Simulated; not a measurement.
**Calculated gradients around a point defect for Ba2Si with Bi replacing Ba**

Defect: Bi replacing Ba, cell charge +1, 24 atoms; a supercell of Ba2Si (space group Pnma) built from a Materials Project structure (computed, not necessarily an observed phase), with all atoms left at the host's positions.

Space group Cm (No. 8); a = 17.0585, b = 10.8503, c = 13.2683 Å, β = 130.00°.

```
site  Wyckoff  site symmetry       x       y       z
  Bi       2a              m  0.7208  0.0000  0.6707
 Ba2       2a              m  0.2208  0.0000  0.6707
 Ba3       4b              1  0.5292  0.2500  0.3293
 Ba5       2a              m  0.0501  0.0000  0.8293
 Ba6       2a              m  0.5501  0.0000  0.8293
 Ba7       4b              1  0.1999  0.2500  0.1707
 Ba9       4b              1  0.8434  0.7500  0.5825
Ba11       2a              m  0.9066  0.0000  0.4175
Ba12       2a              m  0.9066  0.5000  0.4175
Ba13       4b              1  0.2609  0.7500  0.9175
Ba15       2a              m  0.4891  0.0000  0.0825
Ba16       2a              m  0.4891  0.5000  0.0825
Si17       4b              1  0.0509  0.7500  0.6009
Si19       2a              m  0.6991  0.0000  0.3991
Si20       2a              m  0.6991  0.5000  0.3991
Si21       4b              1  0.4500  0.2500  0.8991
Si23       2a              m  0.8000  0.0000  0.1009
Si24       2a              m  0.3000  0.0000  0.1009
```

One atom of each set is listed; the run and its k-mesh use a cell of 24 atoms with edges of 11.52, 13.27, 10.11 Å.

Level of theory: DFT, PBE, plane waves and PAW, scalar-relativistic, 420 eV cutoff, Γ-centred 2×2×2 k-points, Fermi–Dirac smearing 0.01 eV, cell charge +1.

C_Q = eQV_zz/h, which is 24.18 MHz for Q = 1 b and V_zz = 10²¹ V/m²; η = (V_xx − V_yy)/V_zz.

Moments used: Q(209Bi) = -516.0 mb; Q(137Ba) = 236.0 mb. A dash for C_Q marks nuclei without such a moment.

Q: What gradients do the nuclei at and around the defect feel?

A: The run is not spin-polarised.

```json
{"site": "Bi", "atoms alike": "1", "distance (Å)": "0.00", "to the next image (Å)": "10.11", "V_zz (10²¹ V/m²)": "-9.88", "η": "0.32", "C_Q (MHz)": "123"}
{"site": "Si19", "atoms alike": "1", "distance (Å)": "3.38", "to the next image (Å)": "8.97", "V_zz (10²¹ V/m²)": "7.81", "η": "0.05", "C_Q (MHz)": "–"}
{"site": "Si17", "atoms alike": "2", "distance (Å)": "3.63", "to the next image (Å)": "6.83", "V_zz (10²¹ V/m²)": "5.17", "η": "0.13", "C_Q (MHz)": "–"}
{"site": "Ba13", "atoms alike": "2", "distance (Å)": "3.96", "to the next image (Å)": "8.01", "V_zz (10²¹ V/m²)": "-6.66", "η": "0.96", "C_Q (MHz)": "-38.0"}
{"site": "Ba9", "atoms alike": "2", "distance (Å)": "4.03", "to the next image (Å)": "6.36", "V_zz (10²¹ V/m²)": "5.59", "η": "0.56", "C_Q (MHz)": "31.9"}
{"site": "Si21", "atoms alike": "2", "distance (Å)": "4.07", "to the next image (Å)": "7.48", "V_zz (10²¹ V/m²)": "2.32", "η": "0.07", "C_Q (MHz)": "–"}
{"site": "Ba12", "atoms alike": "1", "distance (Å)": "4.11", "to the next image (Å)": "8.03", "V_zz (10²¹ V/m²)": "-4.59", "η": "0.40", "C_Q (MHz)": "-26.2"}
{"site": "Ba16", "atoms alike": "1", "distance (Å)": "4.32", "to the next image (Å)": "8.14", "V_zz (10²¹ V/m²)": "-5.85", "η": "0.85", "C_Q (MHz)": "-33.4"}
{"site": "Ba3", "atoms alike": "2", "distance (Å)": "4.42", "to the next image (Å)": "7.23", "V_zz (10²¹ V/m²)": "4.78", "η": "0.35", "C_Q (MHz)": "27.3"}
{"site": "Ba5", "atoms alike": "1", "distance (Å)": "4.56", "to the next image (Å)": "7.09", "V_zz (10²¹ V/m²)": "4.91", "η": "0.24", "C_Q (MHz)": "28.0"}
{"site": "Ba6", "atoms alike": "1", "distance (Å)": "4.56", "to the next image (Å)": "7.09", "V_zz (10²¹ V/m²)": "4.58", "η": "0.06", "C_Q (MHz)": "26.2"}
{"site": "Si23", "atoms alike": "1", "distance (Å)": "4.95", "to the next image (Å)": "8.27", "V_zz (10²¹ V/m²)": "1.04", "η": "0.26", "C_Q (MHz)": "–"}
{"site": "Si20", "atoms alike": "1", "distance (Å)": "6.39", "to the next image (Å)": "6.39", "V_zz (10²¹ V/m²)": "-0.35", "η": "0.18", "C_Q (MHz)": "–"}
{"site": "Ba7", "atoms alike": "2", "distance (Å)": "6.96", "to the next image (Å)": "6.96", "V_zz (10²¹ V/m²)": "4.81", "η": "0.68", "C_Q (MHz)": "27.4"}
```

The nearest sites are listed, then the nearest (where missing) and the farthest of each element: 14 of 18 sites, with |V_zz| up to 6.73 on the others.

In the pure host the sites of Ba and Si aren't cubic and carry a gradient already, which isn't given here, so their values aren't the defect's effect alone.

The impurity has 3 Si at 3.38–3.63 Å; also 2 Si at 4.07 Å.

The defect repeats with the cell of 24 atoms, so it feels its images. Si20 and Ba7 lie about as near to a second image as to the first, so V_zz and η there (zeros too) aren't those beside a lone defect. The gap on the mesh is only 0.24 eV, so the electronic state itself may be unsound. A uniform background compensates the cell's charge. Spin–orbit coupling is left out, which by the program's warning shifts gradients at and beside heavy atoms such as Bi by some per cent, and by up to a factor of two. With a gap of 0.2 eV on this mesh, small gradients can still move by 0.1 × 10²¹ V/m² or more as the k-mesh gets denser. The neighbours have not yet relaxed around the defect (largest force 0.61 eV/Å), and relaxing can change the values around it severalfold. Where η is near 1 the sign of V_zz means little.

The run took 3 min of wall time (2.4 min of CPU time) and 1.6 GiB at its peak, on 1 thread of Intel Xeon Processor @ 2.50GHz (Skylake/Cascade Lake) (x86_64; 62 cores open to the job, memory cap 3.0 GiB, no GPU), a shared host with a load of 0.9 a core.
